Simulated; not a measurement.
Runs of the program on NbAs. The structure is tetragonal, space group I4_1md (No. 109). The conventional cell has a = 3.452 Å, b = 3.452 Å, c = 11.680 Å, α = 90.00°, β = 90.00°, γ = 90.00°. Around Nb (site symmetry 2mm) lie 6 As at 2.60 to 2.63 Å. Around As (site symmetry 2mm) lie 6 Nb at 2.60 to 2.63 Å.

```tsv
task	level	cell	cutoff (eV)	basis error allowed	gap on the mesh (eV)	pressure (GPa)	largest force (eV/Å)
band structure	r2SCAN	as given	247	0.002 eV/atom	-	(a)	0.28
single point	PBEsol	atoms moved at random, drawn with an rms of 0.05 Å	289	0.001 eV/atom	none	-1.5	1.50
band structure	LDA	as given	246	0.002 eV/atom	-	-5.5	0.27
band structure	PBEsol	as given	247	0.002 eV/atom	-	-2.3	0.29
single point	PBEsol	as given	267	0.001 eV/atom	none	-2.3	0.29
```

Alike in all rows: potentials or basis all-electron LAPW, scalar-relativistic; no spin polarisation; k mesh 11 × 11 × 11; smearing fermi-dirac 0.05 eV.

Task: Estimate the missing entries.

Result: (a) 1.9.

A k mesh can miss the band edges, and the runs leave out spin-orbit coupling on As, Nb.

A gap of «none» marks a metal or a gap under the smearing width.

The runs don't all hold the same shells in valence.

Runs at the PBE level aren't shown here.

Wall time of the runs with 4 atoms in the input: LDA band structure, 2.9 min; PBEsol band structure, 3.3 min; r2SCAN band structure, 3.8 min; PBEsol single point (2 runs), 68 s to 6.6 min each. They ran on 2 threads of Intel Xeon 6975P-C (Granite Rapids) or Intel Xeon at 2.5 GHz (Skylake/Cascade Lake). Each time covers all that its run computed. The hosts were shared, and the program was a development build.
